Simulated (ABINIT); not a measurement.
# Pt (Im-3m) in ABINIT: settings compared

Aim: see how the results for Pt move with the level of theory and the settings. Levels: LDA, PBEsol, r2SCAN. Tasks: equation of state.

All numbers are computed with ABINIT 10.8.3 (patched build); they aren't measurements. Logs are shortened: lines on timing, memory, paths and dates and some standing lists are left out, and cuts for length are marked. The log counts tension as positive stress, the text compression.

## 1. The crystal as given

Symmetry: Im-3m, No. 229, cubic system. The conventional cell has a = 3.168 Å, b = 3.168 Å, c = 3.168 Å, α = 90.00°, β = 90.00°, γ = 90.00°. Around Pt (site symmetry m-3m) lie 8 Pt at 2.74 Å.

This isn't the form of Pt at room conditions, which is fcc.

## 2. Equation of state, LDA

Contents of run.abi:

```
# Datasets: one volume each
ndtset 7
getwfk -1
scalecart1 3*0.9795861087
scalecart2 3*0.9864848297
scalecart3 3*0.9932883884
scalecart4 3*1.0000000000
scalecart5 3*1.0066227096
scalecart6 3*1.0131594038
scalecart7 3*1.0196128224

# Pseudopotentials
pp_dirpath "./"
pseudos "Pt.LDA_PW-JTH.xml"

# Structure
acell 2.7439495304 2.7439495304 2.7439495304 Angstrom
rprim
    -0.5773502692     0.5773502692     0.5773502692
     0.5773502692    -0.5773502692     0.5773502692
     0.5773502692     0.5773502692    -0.5773502692
ntypat 1
znucl 78
natom 1
typat 1
xred
     0.0000000000     0.0000000000     0.0000000000

# Plane-wave basis
ecut 16.0
pawecutdg 32.0

# k points
kptopt 1
ngkpt 12 12 12
nshiftk 1
shiftk 0.0 0.0 0.0

# Exchange and correlation
ixc 7

# Bands and occupations
nband 9
occopt 3
tsmear 0.05 eV

# SCF cycle
nstep 100
tolvrs 1.0e-9

# Output
iomode 3
prtwf 1
prtden 0
prteig 0
prtebands 0
enunit 2
```

Potentials or basis: JTH PAW LDA v2.0.

Run with:

```sh
$ abinit run.abi > log 2>&1
```

run.abo:

```text
.Version 10.8.3 of ABINIT
 DATASET    1 : space group Im -3 m (#229); Bravais cI (body-center cubic)
================================================================================
 Values of the parameters that define the memory need for DATASET  1.
     intxc =       0    ionmov =       0      iscf =      17    lmnmax =      18
     lnmax =       6     mgfft =      20  mpssoang =       3    mqgrid =    3001
     natom =       1  nloc_mem =       2    nspden =       1   nspinor =       1
    nsppol =       1      nsym =      48    n1xccc =       1    ntypat =       1
    occopt =       3   xclevel =       1
       mpw =         321          nfft =        8000          nkpt =          72
 PAW method is used; the additional fine FFT grid is defined by:
   mgfftf=        27    nfftf =     19683
================================================================================
================================================================================
[... 71 lines left out ...]
 DATASET    7 : space group Im -3 m (#229); Bravais cI (body-center cubic)
================================================================================
 Values of the parameters that define the memory need for DATASET  7.
     intxc =       0    ionmov =       0      iscf =      17    lmnmax =      18
     lnmax =       6     mgfft =      20  mpssoang =       3    mqgrid =    3001
     natom =       1  nloc_mem =       2    nspden =       1   nspinor =       1
    nsppol =       1      nsym =      48    n1xccc =       1    ntypat =       1
    occopt =       3   xclevel =       1
       mpw =         370          nfft =        8000          nkpt =          72
 PAW method is used; the additional fine FFT grid is defined by:
   mgfftf=        30    nfftf =     27000
================================================================================
================================================================================

--------------------------------------------------------------------------------
------------- Echo of variables that govern the present computation ------------
--------------------------------------------------------------------------------
 -outvars: echo values of preprocessed input variables --------
            acell      5.1853131158E+00  5.1853131158E+00  5.1853131158E+00 Bohr
              amu      1.95080000E+02
             ecut      1.60000000E+01 Hartree
           enunit           2
           getwfk          -1
                       outvar_i_n : Printing only first  50 k-points.
              ixc           7
           jdtset        1    2    3    4    5    6    7
                       outvar_i_n : Printing only first  50 k-points.
         kptrlatt       12    0    0      0   12    0      0    0   12
          kptrlen1     6.09535284E+01
          kptrlen2     6.13827927E+01
          kptrlen3     6.18061357E+01
          kptrlen4     6.22237574E+01
          kptrlen5     6.26358473E+01
          kptrlen6     6.30425849E+01
          kptrlen7     6.34441409E+01
            natom           1
            nband           9
           ndtset           7
            ngfft          20      20      20
          ngfftdg1         27      27      27
          ngfftdg2         30      30      30
          ngfftdg3         30      30      30
          ngfftdg4         30      30      30
          ngfftdg5         30      30      30
          ngfftdg6         30      30      30
          ngfftdg7         30      30      30
             nkpt          72
            nstep         100
             nsym          48
           ntypat           1
                       prtocc : prtvol=0, do not print more k-points.
           occopt           3
        pawecutdg      3.20000000E+01 Hartree
           prtden           0
        prtebands           0
           prteig           0
            rprim1    -5.6556430356E-01  5.6556430356E-01  5.6556430356E-01
                       5.6556430356E-01 -5.6556430356E-01  5.6556430356E-01
                       5.6556430356E-01  5.6556430356E-01 -5.6556430356E-01
            rprim2    -5.6954728199E-01  5.6954728199E-01  5.6954728199E-01
                       5.6954728199E-01 -5.6954728199E-01  5.6954728199E-01
                       5.6954728199E-01  5.6954728199E-01 -5.6954728199E-01
            rprim3    -5.7347531844E-01  5.7347531844E-01  5.7347531844E-01
                       5.7347531844E-01 -5.7347531844E-01  5.7347531844E-01
                       5.7347531844E-01  5.7347531844E-01 -5.7347531844E-01
            rprim4    -5.7735026920E-01  5.7735026920E-01  5.7735026920E-01
                       5.7735026920E-01 -5.7735026920E-01  5.7735026920E-01
                       5.7735026920E-01  5.7735026920E-01 -5.7735026920E-01
            rprim5    -5.8117389237E-01  5.8117389237E-01  5.8117389237E-01
                       5.8117389237E-01 -5.8117389237E-01  5.8117389237E-01
                       5.8117389237E-01  5.8117389237E-01 -5.8117389237E-01
            rprim6    -5.8494785453E-01  5.8494785453E-01  5.8494785453E-01
                       5.8494785453E-01 -5.8494785453E-01  5.8494785453E-01
                       5.8494785453E-01  5.8494785453E-01 -5.8494785453E-01
            rprim7    -5.8867373749E-01  5.8867373749E-01  5.8867373749E-01
                       5.8867373749E-01 -5.8867373749E-01  5.8867373749E-01
                       5.8867373749E-01  5.8867373749E-01 -5.8867373749E-01
          spgroup         229
           tolvrs      1.00000000E-09
           tsmear      1.83746611E-03 Hartree
            typat      1
           useylm           1
                       outvars : Printing only first  50 k-points.
            znucl       78.00000

================================================================================

 chkinp: Checking input parameters for consistency, jdtset=   1.

 chkinp: Checking input parameters for consistency, jdtset=   2.

 chkinp: Checking input parameters for consistency, jdtset=   3.

 chkinp: Checking input parameters for consistency, jdtset=   4.
[... 31 lines left out ...]
 getcut: wavevector=  0.0000  0.0000  0.0000  ngfft=  20  20  20
         ecut(hartree)=     16.000   => boxcut(ratio)=   2.19215

 Fine grid specifications (used for densities):

 getcut: wavevector=  0.0000  0.0000  0.0000  ngfft=  27  27  27
         ecut(hartree)=     32.000   => boxcut(ratio)=   2.01306

--- Pseudopotential description ------------------------------------------------
- pspini: atom type   1  psp file is ./Pt.LDA_PW-JTH.xml
 Pseudopotential format is: paw10
 basis_size (lnmax)=  6 (lmn_size= 18), orbitals=   0   0   1   1   2   2
 Spheres core radius: rc_sph= 2.51621648
 Shapefunction is SIN type: shapef(r)=[sin(pi*r/rshp)/(pi*r/rshp)]**2
 Radius for shape functions =  2.25451594
 Compensation charge density is not taken into account in XC energy/potential

   3.06778918E+02                                ecore*ucvol(ha*bohr**3)
--------------------------------------------------------------------------------

================================================================================

--- !BeginCycle
iteration_state: {dtset: 1, }
solver: {iscf: 17, nstep: 100, nline: 4, wfoptalg: 10, }
tolerances: {tolvrs: 1.00E-09, }
...

     iter   Etot(hartree)      deltaE(h)  residm     nres2
 ETOT  1  -27.079989382320    -2.708E+01 3.943E-01 7.005E+00
 ETOT  2  -27.213331877542    -1.333E-01 2.482E-02 3.810E+00
 ETOT  3  -27.185464147390     2.787E-02 7.625E-03 5.116E-01
 ETOT  4  -27.186031900227    -5.678E-04 2.829E-03 2.925E-01
 ETOT  5  -27.184845892635     1.186E-03 9.616E-04 5.950E-02
 ETOT  6  -27.184957474697    -1.116E-04 7.877E-04 4.626E-02
 ETOT  7  -27.185040914301    -8.344E-05 4.639E-04 6.692E-02
 ETOT  8  -27.187604920862    -2.564E-03 4.207E-04 7.525E-01
 ETOT  9  -27.184797553767     2.807E-03 3.113E-04 9.326E-03
 ETOT 10  -27.185154096328    -3.565E-04 1.367E-04 8.874E-02
[... 1299 lines left out ...]
 Cartesian components of stress tensor (hartree/bohr^3)
  sigma(1 1)=  8.84225190E-04  sigma(3 2)=  0.00000000E+00
  sigma(2 2)=  8.84225190E-04  sigma(3 1)=  0.00000000E+00
  sigma(3 3)=  8.84225190E-04  sigma(2 1)=  0.00000000E+00

-Cartesian components of stress tensor (GPa)         [Pressure= -2.6015E+01 GPa]
- sigma(1 1)=  2.60148032E+01  sigma(3 2)=  0.00000000E+00
- sigma(2 2)=  2.60148032E+01  sigma(3 1)=  0.00000000E+00
- sigma(3 3)=  2.60148032E+01  sigma(2 1)=  0.00000000E+00

== END DATASET(S) ==============================================================
================================================================================

 -outvars: echo values of variables after computation  --------
            acell      5.1853131158E+00  5.1853131158E+00  5.1853131158E+00 Bohr
           etotal1    -2.7184859997E+01
           etotal2    -2.7184633095E+01
           etotal3    -2.7184003001E+01
           etotal4    -2.7183021641E+01
           etotal5    -2.7181734117E+01
           etotal6    -2.7180179319E+01
           etotal7    -2.7178393708E+01
            fcart1    -0.0000000000E+00 -0.0000000000E+00 -0.0000000000E+00
            fcart2    -0.0000000000E+00 -0.0000000000E+00 -0.0000000000E+00
            fcart3    -0.0000000000E+00 -0.0000000000E+00 -0.0000000000E+00
            fcart4    -0.0000000000E+00 -0.0000000000E+00 -0.0000000000E+00
            fcart5    -0.0000000000E+00 -0.0000000000E+00 -0.0000000000E+00
            fcart6    -0.0000000000E+00 -0.0000000000E+00 -0.0000000000E+00
            fcart7    -0.0000000000E+00 -0.0000000000E+00 -0.0000000000E+00
            rprim1    -5.6556430356E-01  5.6556430356E-01  5.6556430356E-01
                       5.6556430356E-01 -5.6556430356E-01  5.6556430356E-01
                       5.6556430356E-01  5.6556430356E-01 -5.6556430356E-01
            rprim2    -5.6954728199E-01  5.6954728199E-01  5.6954728199E-01
                       5.6954728199E-01 -5.6954728199E-01  5.6954728199E-01
                       5.6954728199E-01  5.6954728199E-01 -5.6954728199E-01
            rprim3    -5.7347531844E-01  5.7347531844E-01  5.7347531844E-01
                       5.7347531844E-01 -5.7347531844E-01  5.7347531844E-01
[... 9 lines left out ...]
                       5.8494785453E-01  5.8494785453E-01 -5.8494785453E-01
            rprim7    -5.8867373749E-01  5.8867373749E-01  5.8867373749E-01
                       5.8867373749E-01 -5.8867373749E-01  5.8867373749E-01
                       5.8867373749E-01  5.8867373749E-01 -5.8867373749E-01
           strten1     3.0925677439E-06  3.0925677439E-06  3.0925677439E-06
                       0.0000000000E+00  0.0000000000E+00  0.0000000000E+00
           strten2     2.0799833154E-04  2.0799833154E-04  2.0799833154E-04
                       0.0000000000E+00  0.0000000000E+00  0.0000000000E+00
           strten3     3.8305802558E-04  3.8305802558E-04  3.8305802558E-04
                       0.0000000000E+00  0.0000000000E+00  0.0000000000E+00
           strten4     5.3508457774E-04  5.3508457774E-04  5.3508457774E-04
                       0.0000000000E+00  0.0000000000E+00  0.0000000000E+00
           strten5     6.6845811110E-04  6.6845811110E-04  6.6845811110E-04
                       0.0000000000E+00  0.0000000000E+00  0.0000000000E+00
           strten6     7.8359606359E-04  7.8359606359E-04  7.8359606359E-04
                       0.0000000000E+00  0.0000000000E+00  0.0000000000E+00
           strten7     8.8422518977E-04  8.8422518977E-04  8.8422518977E-04
                       0.0000000000E+00  0.0000000000E+00  0.0000000000E+00
 Calculation completed.
```

It took 47 s on 1 thread of Arm Neoverse V2, shared host; peak memory 0.11 GiB.

Results:

```yaml
Equilibrium_volume: "14.95 Å³/atom (rough: see the caveat)"
Bulk_modulus: 297 GPa (rough)
```

Energy against volume, from the lowest point:
| volume (Å³/atom) | energy (meV/atom) |
| --- | --- |
| 14.950 | 0.00 |
| 15.268 | 6.17 |
| 15.586 | 23.32 |
| 15.904 | 50.02 |
| 16.222 | 85.06 |
| 16.540 | 127.37 |
| 16.858 | 175.96 |

Caveat: pressures at fixed basis lie under the slope of the energies; the minimum lies near or beyond the end of the volumes run. The run has no spin-orbit coupling, so splittings on Pt are missing.

## 3. Equation of state, PBEsol

run.abi: that of step 2 with these lines changed.

```diff
@@ -13,3 +13,3 @@
 pp_dirpath "./"
-pseudos "Pt.LDA_PW-JTH.xml"
+pseudos "Pt.GGA_PBE-JTH.xml"
 
@@ -31,2 +31,3 @@
 pawecutdg 32.0
+pawxcdev 0
 
@@ -39,3 +40,3 @@
 # Exchange and correlation
-ixc 7
+ixc -116133
```

Potentials or basis: JTH PAW PBE v2.0.

Run with:

```sh
$ abinit run.abi > log 2>&1
```

run.abo:

```text
.Version 10.8.3 of ABINIT
 DATASET    1 : space group Im -3 m (#229); Bravais cI (body-center cubic)
================================================================================
 Values of the parameters that define the memory need for DATASET  1.
     intxc =       0    ionmov =       0      iscf =      17    lmnmax =      18
     lnmax =       6     mgfft =      20  mpssoang =       3    mqgrid =    3001
     natom =       1  nloc_mem =       2    nspden =       1   nspinor =       1
    nsppol =       1      nsym =      48    n1xccc =       1    ntypat =       1
    occopt =       3   xclevel =       2
       mpw =         321          nfft =        8000          nkpt =          72
 PAW method is used; the additional fine FFT grid is defined by:
   mgfftf=        27    nfftf =     19683
================================================================================
================================================================================
[... 71 lines left out ...]
 DATASET    7 : space group Im -3 m (#229); Bravais cI (body-center cubic)
[... 1459 lines left out ...]
            fcart6    -0.0000000000E+00 -0.0000000000E+00 -0.0000000000E+00
            fcart7    -0.0000000000E+00 -0.0000000000E+00 -0.0000000000E+00
            rprim1    -5.6556430356E-01  5.6556430356E-01  5.6556430356E-01
                       5.6556430356E-01 -5.6556430356E-01  5.6556430356E-01
                       5.6556430356E-01  5.6556430356E-01 -5.6556430356E-01
[... 17 lines left out ...]
                       5.8867373749E-01  5.8867373749E-01 -5.8867373749E-01
           strten1    -2.1854913057E-04 -2.1854913057E-04 -2.1854913057E-04
                       0.0000000000E+00  0.0000000000E+00  0.0000000000E+00
           strten2    -3.3876001472E-06 -3.3876001472E-06 -3.3876001472E-06
                       0.0000000000E+00  0.0000000000E+00  0.0000000000E+00
           strten3     1.8125291744E-04  1.8125291744E-04  1.8125291744E-04
                       0.0000000000E+00  0.0000000000E+00  0.0000000000E+00
           strten4     3.4214910636E-04  3.4214910636E-04  3.4214910636E-04
                       0.0000000000E+00  0.0000000000E+00  0.0000000000E+00
           strten5     4.8389298011E-04  4.8389298011E-04  4.8389298011E-04
                       0.0000000000E+00  0.0000000000E+00  0.0000000000E+00
           strten6     6.0673323473E-04  6.0673323473E-04  6.0673323473E-04
                       0.0000000000E+00  0.0000000000E+00  0.0000000000E+00
           strten7     7.1463003691E-04  7.1463003691E-04  7.1463003691E-04
                       0.0000000000E+00  0.0000000000E+00  0.0000000000E+00
 Calculation completed.
```

It took 72 s on 1 thread of Arm Neoverse V2, shared host; peak memory 0.13 GiB.

What came out:

```yaml
Equilibrium_volume: 15.28 Å³/atom
Bulk_modulus: 278 GPa
Pressure_derivative_of_the_bulk_modulus: 5.4
```

Energy against volume, from the lowest point:
```
volume (Å³/atom)  energy (meV/atom)
          14.950               6.44
          15.268               0.00
          15.586               5.10
          15.904              20.29
          16.222              44.32
          16.540              76.08
          16.858             114.56
```

Caveat: pressures at fixed basis lie under the slope of the energies; the PAW data sets were made with another functional, which shifts forces and pressure a little. Spin-orbit coupling is left out, which matters for the levels of Pt.

[end of part 1 of 2]
